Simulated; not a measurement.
# HgI: a listed cell, distorted in several ways, part 2 of 2

How do energy, forces, pressure and gap of HgI change under further strains and shifts, swapped elements, other functionals? Each case is one self-consistent run.

DFT PBEsol, scalar-relativistic, plane waves, PAW. The steps go on from the part before.

## Step 5: A change within the space group

What differs from the listed cell: strain xx, yy, zz, yz, xz, xy = +2.3, +2.3, -6.7, +0.0, +0.0, +0.0 %; atoms moved by 0.03 Å root mean square, at most 0.04 Å.

The input, input.yaml:

```yaml
crystal:
  lattice:
    - [-2.5154484, 2.5154484, 5.4133947]
    - [2.5154484, -2.5154484, 5.4133947]
    - [2.5154484, 2.5154484, -5.4133947]
  atoms:
    - { symbol: Hg, position: [0.1160402141, 0.1160402141, 0.0] }
    - { symbol: Hg, position: [0.8839597859, 0.8839597859, 0.0] }
    - { symbol: I, position: [0.3433459227, 0.3433459227, 0.0] }
    - { symbol: I, position: [0.6566540773, 0.6566540773, 0.0] }
basis:
  ecutwfc: 420
kpoints:
  mp_grid: { grid: [8, 8, 8] }
hamiltonian:
  xc: pbesol
scf:
  occupations: { method: gaussian, width: 0.02 }
output:
  forces: true
  stress: true
  eigenvalues: true
```

Run with:

```console
dft run input.yaml --threads 1 --pin off --max-ram 1331MiB --backend cpu --events-out ev --progress --plain --runs-dir out
```

Output (excerpt; [...] marks lines left out):

```text
Warning: RAYON_NUM_THREADS=1 ignored (pool sized by the plan → 1); use --threads N
[...]
Pseudopotentials: kind: paw
Pseudopotential: Hg, paw, valence charge 20, recommended cutoff 420 eV (normal), Hg.paw
Pseudopotential: I, paw, valence charge 17, recommended cutoff 420 eV (normal), I.paw
Functional definition: PBEsol
[...]
Crystal: 4 atoms, lattice volume = 137.013 Å³
Basis set: ecut = 420 eV, 2647 PW (Γ), exchange–correlation on 90×90×90 points (8 copies of the dense FFT grid, shifted against one another)
Bands: 45, of which v1, the nominal top of the filled ones, is band 37 counted from 1 (36 counted from 0)
Symmetry: 16 space group operations
Space group: I4/mmm (ITA 139), of the structure as read, at distance tolerance 5.2e-5 Å
k-points: 59 of 512
[...]
SCF iter   1: F=—  HF=-42200.862958 eV  |F-HF|=—  |Δ(HF+E_count)|=         —  Δρ=2.43e-3  dr2=1.12e-2  ethr=1.77e-3  ⟨swp⟩=8.8  Hψ=12272  notcnv=0  defer=1
[...]
SCF iter   7: F=-42200.862424 eV  HF=-42200.862424 eV  |F-HF|=1.73e-8  |Δ(HF+E_count)|=   4.07e-7  Δρ=3.62e-6  dr2=2.78e-8  ethr=1.35e-10  ⟨swp⟩=10.2  Hψ=11588  notcnv=0
[...]
SCF converged after 7 iterations
Free energy (F): -42200.862424 eV
[...]
E sigma→0 (E₀):  -42200.862424 eV
Fermi energy:    8.683470 eV
[...]
--- Forces (eV/Å), atoms counted from 1 ---
  atom   1  Hg     0.00000000     0.00000000    -1.71162542
  atom   2  Hg    -0.00000000     0.00000000     1.71162542
  atom   3  I     -0.00000000     0.00000000     2.53956889
  atom   4  I      0.00000000     0.00000000    -2.53956889
[...]
--- Stress (GPa, compression-positive) ---
        0.502816      -0.000000       0.000000
       -0.000000       0.502816      -0.000000
        0.000000      -0.000000      20.295322
  P = ⅓ Tr σ = 7.1003 GPa (71.003 kbar)
--- Band table (eV; the first three rows and the last of 59) ---
[...]
```

It took 20 s on 1 thread of an Arm CPU, shared host; peak memory 0.55 GiB.

## Step 6: One element swapped, cell strained: I → Br, first probe

The change: Br takes all sites of I, and lengths are scaled by 0.958 as a first guess of the size; strain xx, yy, zz, yz, xz, xy = -1.6, -1.6, -1.6, +0.0, +0.0, +0.0 %.

The input, input.yaml:

```yaml
crystal:
  lattice:
    - [-2.3181996452, 2.3181996452, 5.470385748]
    - [2.3181996452, -2.3181996452, 5.470385748]
    - [2.3181996452, 2.3181996452, -5.470385748]
  atoms:
    - { symbol: Hg, position: [0.116, 0.116, 0.0] }
    - { symbol: Hg, position: [0.884, 0.884, 0.0] }
    - { symbol: Br, position: [0.347, 0.347, 0.0] }
    - { symbol: Br, position: [0.653, 0.653, 0.0] }
basis:
  ecutwfc: 420
kpoints:
  mp_grid: { grid: [6, 6, 6] }
hamiltonian:
  xc: pbesol
scf:
  occupations: { method: gaussian, width: 0.1 }
output:
  forces: true
  stress: true
  eigenvalues: true
```

Run with:

```console
dft run input.yaml --threads 1 --pin off --max-ram 1331MiB --backend cpu --events-out ev --progress --plain --runs-dir out
```

Output (excerpt; [...] marks lines left out):

```text
Warning: RAYON_NUM_THREADS=1 ignored (pool sized by the plan → 1); use --threads N
[...]
[... 2 set-up lines as earlier in the session ...]
Pseudopotential: Br, paw, valence charge 7, recommended cutoff 420 eV (normal), Br.paw
[... 1 set-up line as earlier in the session ...]
[...]
Crystal: 4 atoms, lattice volume = 117.592 Å³
Basis set: ecut = 420 eV, 2307 PW (Γ), exchange–correlation on 90×90×90 points (8 copies of the dense FFT grid, shifted against one another)
Bands: 33, of which v1, the nominal top of the filled ones, is band 27 counted from 1 (26 counted from 0)
[... 1 set-up line as earlier in the session ...]
Space group: I4/mmm (ITA 139), of the structure as read, at distance tolerance 4.9e-5 Å
k-points: 30 of 216
[...]
SCF iter   1: F=—  HF=-32810.553185 eV  |F-HF|=—  |Δ(HF+E_count)|=         —  Δρ=2.38e-3  dr2=7.99e-3  ethr=1.77e-3  ⟨swp⟩=6.9  Hψ=4394  notcnv=0
[...]
SCF iter   7: F=-32810.552873 eV  HF=-32810.552873 eV  |F-HF|=5.68e-9  |Δ(HF+E_count)|=   4.01e-7  Δρ=3.23e-6  dr2=1.26e-8  ethr=1.85e-10  ⟨swp⟩=7.7  Hψ=4394  notcnv=0
[...]
SCF converged after 7 iterations
Free energy (F): -32810.552873 eV
[...]
E sigma→0 (E₀):  -32810.552873 eV
Fermi energy:    7.245113 eV
[...]
--- Forces (eV/Å), atoms counted from 1 ---
  atom   1  Hg     0.00000000     0.00000000     0.18404430
  atom   2  Hg     0.00000000     0.00000000    -0.18404430
  atom   3  Br     0.00000000     0.00000000     0.13385630
  atom   4  Br     0.00000000     0.00000000    -0.13385630
[...]
--- Stress (GPa, compression-positive) ---
        0.191097       0.000000      -0.000000
        0.000000       0.191097      -0.000000
        0.000000       0.000000       3.286866
  P = ⅓ Tr σ = 1.2230 GPa (12.230 kbar)
--- Band table (eV; the first three rows and the last of 30) ---
[...]
```

It took 6.7 s on 1 thread of an Arm CPU, shared host; peak memory 0.42 GiB.

## Step 7: One element swapped, cell strained: I → Br

input.yaml: that of step 6 with these lines changed.

```diff
@@ -13,3 +13,3 @@
 kpoints:
-  mp_grid: { grid: [6, 6, 6] }
+  mp_grid: { grid: [8, 8, 8] }
 hamiltonian:
@@ -17,3 +17,3 @@
 scf:
-  occupations: { method: gaussian, width: 0.1 }
+  occupations: { method: gaussian, width: 0.02 }
 output:
```

Run with:

```console
dft run input.yaml --threads 1 --pin off --max-ram 1331MiB --backend cpu --events-out ev --progress --plain --runs-dir out
```

Output (excerpt; [...] marks lines left out):

```text
Warning: RAYON_NUM_THREADS=1 ignored (pool sized by the plan → 1); use --threads N
[...]
[... 4 set-up lines as earlier in the session ...]
[...]
Crystal: 4 atoms, lattice volume = 117.592 Å³
Basis set: ecut = 420 eV, 2307 PW (Γ), exchange–correlation on 90×90×90 points (8 copies of the dense FFT grid, shifted against one another)
Bands: 33, of which v1, the nominal top of the filled ones, is band 27 counted from 1 (26 counted from 0)
[... 2 set-up lines as earlier in the session ...]
k-points: 59 of 512
[...]
SCF iter   1: F=—  HF=-32810.553429 eV  |F-HF|=—  |Δ(HF+E_count)|=         —  Δρ=2.40e-3  dr2=8.08e-3  ethr=1.77e-3  ⟨swp⟩=7.4  Hψ=8928  notcnv=0
[...]
SCF iter   7: F=-32810.552863 eV  HF=-32810.552863 eV  |F-HF|=5.68e-9  |Δ(HF+E_count)|=   3.66e-7  Δρ=2.96e-6  dr2=1.06e-8  ethr=1.85e-10  ⟨swp⟩=7.9  Hψ=8524  notcnv=0
[...]
SCF converged after 7 iterations
Free energy (F): -32810.552863 eV
[...]
E sigma→0 (E₀):  -32810.552863 eV
Fermi energy:    7.263809 eV
[...]
--- Forces (eV/Å), atoms counted from 1 ---
  atom   1  Hg     0.00000000     0.00000000     0.18402002
  atom   2  Hg    -0.00000000    -0.00000000    -0.18402002
  atom   3  Br     0.00000000    -0.00000000     0.13392702
  atom   4  Br     0.00000000     0.00000000    -0.13392702
[...]
--- Stress (GPa, compression-positive) ---
        0.191755       0.000000      -0.000000
        0.000000       0.191755       0.000000
        0.000000      -0.000000       3.287047
  P = ⅓ Tr σ = 1.2235 GPa (12.235 kbar)
--- Band table (eV; the first three rows and the last of 59) ---
[...]
```

Wall time 12 s (1 thread of an Arm CPU, shared host); peak memory 0.48 GiB.

## Step 8: Variant: mp_grid.grid [3, 3, 3], mixing.algorithm anderson, mixing.beta 0.3, mixing.ndim 8, n_extra_bands 2

input.yaml: that of step 7 with these lines changed.

```diff
@@ -13,3 +13,3 @@
 kpoints:
-  mp_grid: { grid: [8, 8, 8] }
+  mp_grid: { grid: [3, 3, 3] }
 hamiltonian:
@@ -18,5 +18,7 @@
   occupations: { method: gaussian, width: 0.02 }
+  mixing: { algorithm: anderson, beta: 0.3, ndim: 8 }
+  n_extra_bands: 2
 output:
   forces: true
+  eigenvalues: true
   stress: true
-  eigenvalues: true
```

Run with:

```console
dft run input.yaml --threads 1 --pin off --max-ram 1331MiB --backend cpu --events-out ev --progress --plain --runs-dir out
```

Output (excerpt; [...] marks lines left out):

```text
Warning: RAYON_NUM_THREADS=1 ignored (pool sized by the plan → 1); use --threads N
scf.n_extra_bands = 2 over 27 filled bands (N_el = 54.0): the run solves 29 bands
[...]
[... 4 set-up lines as earlier in the session ...]
[...]
Crystal: 4 atoms, lattice volume = 117.592 Å³
Basis set: ecut = 420 eV, 2307 PW (Γ), exchange–correlation on 90×90×90 points (8 copies of the dense FFT grid, shifted against one another)
Bands: 29, of which v1, the nominal top of the filled ones, is band 27 counted from 1 (26 counted from 0)
[... 2 set-up lines as earlier in the session ...]
k-points: 6 of 27
[...]
SCF iter   8: F=-32810.539990 eV  HF=-32810.539990 eV  |F-HF|=4.65e-8  |Δ(HF+E_count)|=   2.03e-7  Δρ=1.02e-5  dr2=5.82e-8  ethr=1.85e-10  ⟨swp⟩=4.0  Hψ=913  notcnv=0
[...]
SCF converged after 8 iterations
Stability not checked: this state was not tested for a lower state beside it, because the mixer in use, unlike msr1, does not test its closes by its own steps (another_mixer; see scf.mixing.algorithm and scf.lower_state_search)
Free energy (F): -32810.539990 eV
[...]
E sigma→0 (E₀):  -32810.539990 eV
Fermi energy:    7.183804 eV
[...]
--- Forces (eV/Å), atoms counted from 1 ---
  atom   1  Hg     0.00000000     0.00000000     0.18471753
  atom   2  Hg     0.00000000     0.00000000    -0.18471753
  atom   3  Br    -0.00000000     0.00000000     0.13328773
  atom   4  Br     0.00000000     0.00000000    -0.13328773
[...]
--- Stress (GPa, compression-positive) ---
        0.260661      -0.000000       0.000000
       -0.000000       0.260661      -0.000000
        0.000000      -0.000000       3.232171
  P = ⅓ Tr σ = 1.2512 GPa (12.512 kbar)
--- Band table (eV; the first three rows and the last of 6) ---
[...]
```

Run time: 2.2 s. Hardware: 1 thread of an Arm CPU, shared host; peak memory 0.34 GiB.

| run | ending | energy change | pressure (GPa) | gap (eV) | force (eV/Å) | cycles | time |
| --- | --- | --- | --- | --- | --- | --- | --- |
| step 7 | converged | 0 | 1.2 | 2.13 | 0.18 | 7 | 12 s |
| variant | converged | +3.2 meV/atom | 1.3 | 2.21 | 0.18 | 8 | 2.2 s |

Changing the k-point mesh, mixing and band count moves the energy by +3.2 meV/atom, and the gap on the mesh goes from 2.13 to 2.21 eV. The energy is not variational in the mesh, so the sign tells nothing. Of the settings changed, the mesh is the one that moves energies this far. A gap read on a mesh depends on which points the mesh holds, and a coarse mesh shifts the density too. Cost: 8 SCF cycles against 7, 2.2 s against 12 s. These settings are too coarse to quote as the system's properties.

## Step 9: All points side by side

The summary covers parts 1 to 2.

| step | case | energy (meV/atom) | pressure (GPa) | largest force (eV/Å) | gap on the mesh (eV) |
| --- | --- | --- | --- | --- | --- |
| 2 | another functional, on a distorted cell: LDA | n/a | 3.7 | 1.19 | 1.72 |
| 4 | a change within the space group | +0.0 | -1.3 | 1.34 | 1.15 |
| 5 | a change within the space group | +126.9 | 7.1 | 2.54 | 2.82 |
| 7 | one element swapped, cell strained: I → Br | n/a | 1.2 | 0.18 | 2.13 |

Energies are counted from step 4, with the smearing taken to zero. Other atoms or functionals have another zero of energy (n/a). 

In words: Among the distorted cells of the listed formula and level the largest force, 2.54 eV/Å, comes in step 5, shared by 2 atoms. Among the distorted cells of the listed formula and level the gap runs from 1.15 eV to 2.82 eV. Spin-orbit coupling is left out, which matters for the bands of Hg, I.

The gaps are Kohn-Sham values of a semilocal functional, not quasiparticle or optical gaps. Such gaps usually fall short of the measured ones; spin-orbit coupling, left out here, narrows gaps with Hg, I, so the two errors partly cancel.
